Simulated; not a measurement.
IrRh$_{3}$: do energies and stresses tell the same story?

Computed with DFT PBE, scalar-relativistic, plane waves, PAW.

Plane waves to 420 eV, a k mesh through Γ of 16×16×16 on the computed 4-atom cell and Gaussian smearing (0.10 eV); no spin polarisation.

Relaxed cell: I4/mmm, a = 3.837 Å, b = 3.837 Å, c = 7.680 Å, α = 90.00°, β = 90.00°, γ = 90.00°, 4 atoms in the primitive cell. Whether it is the stable form of this composition wasn't checked.

Energies at zero smearing and pressures from the stress tensor, at volumes with shape and atoms relaxed:
```csv
V (Å³/atom),E − E(first) (meV/atom),P (GPa)
12.437,0.00,49.78
12.861,-109.71,33.73
13.285,-180.61,20.37
13.709,-219.20,9.25
14.133,-230.88,-0.01
14.557,-220.21,-7.69
14.981,-190.97,-14.07
15.546,-128.59,-20.87
```

**Question.** Check P = −dE/dV between neighbouring volumes, and get the bulk modulus from the pressures alone.

**Answer.** With 1 eV/Å³ = 160.2 GPa:
```tsv
middle V (Å³/atom)	−ΔE/ΔV (GPa)	mean P (GPa)
12.649	41.457	41.754
13.073	26.793	27.052
13.497	14.582	14.809
13.921	4.416	4.619
14.345	-4.035	-3.852
14.769	-11.047	-10.880
15.263	-17.680	-17.466
```

The two differ by 0.30 GPa at most. The mean of two end pressures misses the average over a step by about ΔV² P″/12, up to 0.24 GPa here; with that taken off 0.07 GPa remains. The stress is the derivative of the free energy, not of the energy at zero smearing, and with free energies 0.00 GPa remains. Around V = 14.133 Å³/atom, the two neighbours give B = −V ΔP/ΔV = 14.133 × 16.94 / 0.848 = 282.4 GPa, against B0 = 280.8 GPa from the Birch–Murnaghan fit of the energies.

Spin–orbit coupling is left out, which can shift energies with elements as heavy as these.

Wall times with 4 atoms in the input, where recorded: PBE fixed-volume relaxation (7 runs), 73 to 89 s each; PBE single point, 2.9 min; PBE cell relaxation, 3.5 min. They ran on one thread (processor not recorded). Launch command: `dft run input.yaml --threads 1 --pin off --max-ram 2560MiB --backend cpu --events-out ev --progress --plain --runs-dir out`. Each time covers all that its run computed. The program was a development build.
